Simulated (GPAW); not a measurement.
Ti3Si:

```
CELL_PARAMETERS angstrom
0.00000 3.14436 3.14436
3.14436 0.00000 3.14436
3.14436 3.14436 0.00000
ATOMIC_POSITIONS crystal
Ti 0.00000 0.00000 0.00000
Ti 0.25000 0.25000 0.25000
Ti 0.75000 0.75000 0.75000
Si 0.50000 0.50000 0.50000
```

The cell comes from a database or a generator and needn't be the stable form of this composition.

```yaml
Program: GPAW 26.7.0
Task: relaxation of cell and atoms
Functional: PBEsol
Dispersion: D3(BJ)+ATM
Potentials_or_basis: PAW data sets generated in the run's folder for this functional
Cutoff: 600 eV
Basis: pw
k_mesh: 7 × 7 × 7
Occupations: fermi-dirac, width 0.05 eV
Spin: no spin polarisation
```

At the start: pressure -10.0 GPa; volume 15.54 Å³/atom.

Problem. Where does the relaxation end?

Solution. Over 4 steps the energy falls by 32.1 meV/atom and the volume is 14.44 Å³/atom (-7.1 %); space group Fm-3m (No. 225, to 0.05 Å).

Step by step:
```tsv
step	energy change (eV)	largest force (eV/Å)	pressure (GPa)	volume (Å³)
1	0.0000	0.0000	-10.02	62.18
2	-0.0352	0.0000	-8.79	61.53
3	-0.1264	0.0000	0.77	57.45
4	-0.1283	0.0000	-0.05	57.74
```

Final structure:
```
Ti Si
1.0
     0.00000    3.06780    3.06780
     3.06780    0.00000    3.06780
     3.06780    3.06780    0.00000
Ti Si
3 1
Cartesian
  0.0000 0.0000 0.0000
  1.5339 1.5339 1.5339
  4.6017 4.6017 4.6017
  3.0678 3.0678 3.0678
```

Caveat: the real-space grid changes only in steps as the cell moves; pairwise dispersion overbinds metals, which lowers pressure and volume.

The GPAW run behind this (4 atoms in its input) needed 2.3 min of wall time on one thread of Arm Neoverse V2. The host was shared with other jobs, which can slow a run.
